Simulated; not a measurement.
# SnPt: the effect of functional

Crystal: SnPt.

```
Pt Sn
1.0
     4.07387    0.00000    0.00000
    -2.03694    3.52808    0.00000
     0.00000    0.00000    5.40399
Pt Sn
2 2
Direct
  0.00000 0.00000 0.50000
  0.00000 0.00000 0.00000
  0.66667 0.33333 0.75000
  0.33333 0.66667 0.25000
```

The cell isn't the ideal one: volume scaled by 0.98.

Alike in all runs:

```yaml
Program: an electronic-structure code
Task: single point
Potentials_or_basis: built-in PAW
k_mesh: 8 × 8 × 5
Occupations: fermi-dirac, width 0.05 eV
Spin: no spin polarisation
```

Problem. One run gave: pressure 1.4 GPa. Which functional did it use?
A. r2SCAN
B. PBEsol
C. LDA

Solution. C.

```tsv
functional	cutoff	pressure (GPa)
LDA	420 eV (not typed: the program's choice for these potentials)	1.4
PBEsol	420 eV (not typed: the program's choice for these potentials)	4.9
r2SCAN	500 eV (not typed: the program's choice for these potentials)	7.2
```

Caveats: the PAW data sets come from PBE, with cores solved anew for the run's functional, which leaves a small shift of forces and pressure.

Wall-clock times with 4 atoms in the input: LDA single point, 3.5 s; PBEsol single point, 4.9 s; r2SCAN single point, 8 s. They ran on one thread of Intel Xeon at 2.3 GHz. This isn't a like-for-like benchmark. The hosts were shared, and the program was a development build.
